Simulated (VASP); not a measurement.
Runs of VASP 6.6.1 on NbRh. It takes space group P4/mmm (No. 123, tetragonal). The conventional cell has a = 2.842 Å, b = 2.842 Å, c = 3.809 Å, α = 90.00°, β = 90.00°, γ = 90.00°. Rh (site symmetry 4/mmm) is surrounded by 8 Nb at 2.77 Å and 4 Rh at 2.84 Å. Nb (site symmetry 4/mmm) has 8 Rh at 2.77 Å and 4 Nb at 2.84 Å as nearest neighbours. 

```tsv
task	level	smearing	pressure (GPa)
band structure	MS2	fermi-dirac 0.05 eV	(a)
band structure	TPSS	fermi-dirac 0.05 eV	3.9
single point	PBE	gaussian 0.012 eV	7.0
band structure	revTPSS	fermi-dirac 0.05 eV	1.4
```

Alike in all rows: potentials or basis VASP PAW PBE potentials, release 64 (Rh_pv, Nb_sv); no spin polarisation; cell as given; k mesh 9 × 9 × 7; cutoff (eV) 520.

Fill in the values left out.

(a) 1.6.

Caveats: the PAW data sets were made with another functional, which shifts forces and pressure a little (some runs).

Run times: 4 timed runs behind this (inputs of 2 atoms) took 32 s to 4.9 min of wall time each, on one MPI rank of Intel Xeon Platinum 8259CL (Skylake/Cascade Lake). The hosts were shared with other jobs, which can slow a run.
